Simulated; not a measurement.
Theory: DFT PBE, scalar-relativistic, plane waves, PAW. All cells share a 420 eV cutoff and Γ-centred k meshes spaced at most about 0.3 Å⁻¹ (about 0.25 or finer for metals, 2π included). Collinear spin in cells that started with moments and kept them past the coarse steps, no spin elsewhere.

These are static total energies at zero pressure. Lower structures may exist.

Question: Which of these relaxed structures of TiBr₃ is the lowest in energy?
A.

```cif
data_structure
_symmetry_space_group_name_H-M 'P6/mmm'
_symmetry_Int_Tables_number 191
_cell_length_a 5.0693
_cell_length_b 5.0693
_cell_length_c 5.0238
_cell_angle_alpha 90.000
_cell_angle_beta 90.000
_cell_angle_gamma 120.000
_cell_volume 111.80
loop_
_atom_site_label
_atom_site_type_symbol
_atom_site_symmetry_multiplicity
_atom_site_Wyckoff_symbol
_atom_site_fract_x
_atom_site_fract_y
_atom_site_fract_z
_atom_site_occupancy
Ti1 Ti 1 a 0.00000 0.00000 0.00000 1
Br1 Br 2 c 0.33333 0.66667 0.00000 1
Br2 Br 1 b 0.00000 0.00000 0.50000 1
```

B.

```cif
data_structure
_symmetry_space_group_name_H-M 'R-3:H'
_symmetry_Int_Tables_number 148
_cell_length_a 6.5091
_cell_length_b 6.5091
_cell_length_c 21.4331
_cell_angle_alpha 90.000
_cell_angle_beta 90.000
_cell_angle_gamma 120.000
_cell_volume 786.42
loop_
_atom_site_label
_atom_site_type_symbol
_atom_site_symmetry_multiplicity
_atom_site_Wyckoff_symbol
_atom_site_fract_x
_atom_site_fract_y
_atom_site_fract_z
_atom_site_occupancy
Ti1 Ti 6 c 0.33333 0.66667 0.00001 1
Br1 Br 18 f 0.64689 0.00004 0.07010 1
```

C.

```cif
data_structure
_symmetry_space_group_name_H-M 'P-6m2'
_symmetry_Int_Tables_number 187
_cell_length_a 7.9099
_cell_length_b 7.9099
_cell_length_c 3.3210
_cell_angle_alpha 90.000
_cell_angle_beta 90.000
_cell_angle_gamma 120.000
_cell_volume 179.94
loop_
_atom_site_label
_atom_site_type_symbol
_atom_site_symmetry_multiplicity
_atom_site_Wyckoff_symbol
_atom_site_fract_x
_atom_site_fract_y
_atom_site_fract_z
_atom_site_occupancy
Ti1 Ti 1 b 0.00000 0.00000 0.50000 1
Br1 Br 3 j 0.14468 0.85532 0.00000 1
```

Answer: B. It has space group R-3 (No. 148); the next, C, with space group P-6m2 (No. 187), lies 65 meV/atom higher. Largest moments: B 0.8 μB, C 0.5 μB, A 0.9 μB. Counting Br atoms around Ti (those within 1.25 times the shortest such distance or 1.15 times the sum of covalent radii), the lowest and the next both have Ti 6.

No dispersion correction is applied, so the spacing and binding between layers, chains or molecules are poorly described (R-3, P-6m2), and this can change margins and order among such cells. In such compounds of Ti a zero gap at this level may well be an artefact, since no Hubbard U is applied. Another magnetic order may lie lower. The R-3 cell at 32.8 Å³/atom was relaxed from a cell as deposited in COD. Cells relaxed within their symmetry can be saddle points. Some candidate types were left out of the draw beforehand, so a known form may be missing.

Time and hardware: 3 of the runs behind this (PBE cell relaxation; inputs of 4 to 8 atoms) needed 1.9 to 3.1 min of wall time each, on one thread of Arm Neoverse V2. Launch command: `dft run input.yaml --threads 1 --pin off --max-ram 2560MiB --backend cpu --events-out ev --progress --plain --runs-dir out`. The hosts were shared with other jobs. The program was a development build.
